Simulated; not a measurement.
# Sr3SnO: a trial structure relaxed, part 2 of 2

The task: take a trial cell of Sr3SnO to zero force and stress.

DFT PBE, scalar-relativistic, plane waves, PAW.

**4. Relaxation on the finer mesh**

The end of the coarse run is made exact in the group found at a tolerance of 0.06 Å and reduced to its primitive cell.

input.yaml

```yaml
crystal:
  lattice:
    - [5.1719069864, 0.0, 0.0]
    - [0.0, 5.1719069864, 0.0]
    - [0.0, 0.0, 5.1719069864]
  atoms:
    - { symbol: Sr, position: [0.0, 0.5, 0.5] }
    - { symbol: Sr, position: [0.5, 0.5, 0.0] }
    - { symbol: Sr, position: [0.5, 0.0, 0.5] }
    - { symbol: Sn, position: [0.0, 0.0, 0.0] }
    - { symbol: O, position: [0.5, 0.5, 0.5] }
basis:
  ecutwfc: 420
kpoints:
  mp_grid: { grid: [8, 8, 8] }
hamiltonian:
  xc: pbe
scf:
  occupations: { method: gaussian, width: 0.1 }
output:
  forces: true
  stress: true
  eigenvalues: true
relax:
  adjacent_minimum: "off"
  f_tol: 0.01
  max_steps: 80
  cell: { stress_tol: 0.05 }
```

Command:

```console
$ dft run input.yaml --threads 1 --pin off --max-ram 2560MiB --backend cpu --events-out ev --progress --plain --runs-dir out
```

What it wrote, shortened:

```text
Warning: RAYON_NUM_THREADS=1 ignored (pool sized by the plan → 1); use --threads N
[...]
Pseudopotentials: kind: paw
Pseudopotential: Sr, paw, valence charge 10, recommended cutoff 420 eV (normal), Sr.paw
Pseudopotential: Sn, paw, valence charge 14, recommended cutoff 420 eV (normal), Sn.paw
Pseudopotential: O, paw, valence charge 6, recommended cutoff 420 eV (normal), O.paw
Functional definition: PBE
[...]
Crystal: 5 atoms, lattice volume = 138.341 Å³
Basis set: ecut = 420 eV, 2721 PW (Γ), exchange–correlation on 72×72×72 points (8 copies of the dense FFT grid, shifted against one another)
Bands: 30, of which v1, the nominal top of the filled ones, is band 25 counted from 1 (24 counted from 0)
Symmetry: 48 space group operations
Space group: Pm-3m (ITA 221), of the structure as read, at distance tolerance 5.2e-5 Å
k-points: 35 of 512
[...]
  atom   3  Sr    -0.00000000    -0.00000000     0.00000000
  atom   4  Sn    -0.00000000     0.00000000    -0.00000000
  atom   5  O      0.00000000    -0.00000000    -0.00000000
[...]
--- Stress (GPa, compression-positive) ---
        0.044769      -0.000000       0.000000
       -0.000000       0.044769       0.000000
        0.000000       0.000000       0.044769
  P = ⅓ Tr σ = 0.0448 GPa (0.448 kbar)
--- Band table (eV; the first three rows and the last of 35) ---
[...]
--- Relaxed structure (1 steps of the walk, 1 accepted, 1 SCFs on fresh bases) ---
  F+E_penalty+E_count = -17229.38229845 eV   max|allowed force component| = 1.854e-29 eV/Å   (the final SCF, on the basis selected at the relaxed cell)
  cell:  # Å, volume = 138.3414 Å³
    - [5.1719069864, 0.0, 0.0]
    - [0.0, 5.1719069864, 0.0]
    - [0.0, 0.0, 5.1719069864]
  atoms:
    - { symbol: Sr, position: [0.0, 0.5, 0.5] }
    - { symbol: Sr, position: [0.5, 0.5, 0.0] }
    - { symbol: Sr, position: [0.5, 0.0, 0.5] }
    - { symbol: Sn, position: [0.0, 0.0, 0.0] }
    - { symbol: O, position: [0.5, 0.5, 0.5] }
```

Run time: 40 s. Hardware: 1 thread of Intel Xeon at 2.50GHz (Skylake/Cascade Lake), shared host; peak memory 0.47 GiB.

Relaxation path:

```
step  energy from step 1 (eV/cell)  largest force component (eV/Å)  pressure (GPa)  volume (Å³)
   1                        0.0000                          0.0000            0.04       138.34
   2                        0.0000                          0.0000            0.04       138.34
```

Step 1 is the start. Step 2 repeats the geometry before it on a plane-wave basis chosen anew for that cell, so its energy need not be comparable with the rows above.

|  | before | after | change |
| --- | --- | --- | --- |
| a (Å) | 5.172 | 5.172 | 0.0 % |
| b (Å) | 5.172 | 5.172 | 0.0 % |
| c (Å) | 5.172 | 5.172 | 0.0 % |
| volume (Å³/atom) | 27.67 | 27.67 | 0.0 % |
| shortest distance (Å) | 2.586 | 2.586 | 0.0 % |
| space group (0.01 Å) | Pm-3m | Pm-3m | same |

The run keeps the 48 symmetry operations of the start, so it could not have lowered the symmetry.

**5. Summary of results**

This closing draws on all 2 parts. Changes of volume or cell count from the first structure of part 1.

```
                                                                       quantity                                                                      value
                                         symmetry at the end (tolerance 0.05 Å)                                                space group Pm-3m (No. 221)
                                                              conventional cell  a = 5.172 Å, b = 5.172 Å, c = 5.172 Å, α = 90.00°, β = 90.00°, γ = 90.00°
                                                                         volume                                                              27.67 Å³/atom
energy over the elements (uncorrected; H, N, O, F and Cl as molecules), grey Sn                                                              -1.51 eV/atom
                                                                gap on the mesh                                                               none (metal)
```

The space group Pm-3m (No. 221) is kept, and the volume per atom grows by 12.7 % from the first guess. It lies below the elements, which doesn't yet make it stable: competing phases were not computed in this session. No finished test with a distortion of lower symmetry is shown, so the end may be a saddle point. Against the measured lattice constant a of Sr3SnO, 5.1394 Å (quoted in “Superconductivity in the antiperovskite Dirac-metal oxide Sr3SnO”, 2016, arxiv:1604.06238), the calculated 5.172 Å is off by +0.6 %. 3 values of this kind are on record (5.13767 to 5.1394 Å); this one was drawn at random among those near their median. That is the cell relaxed with PBE. The calculation is for a static lattice.
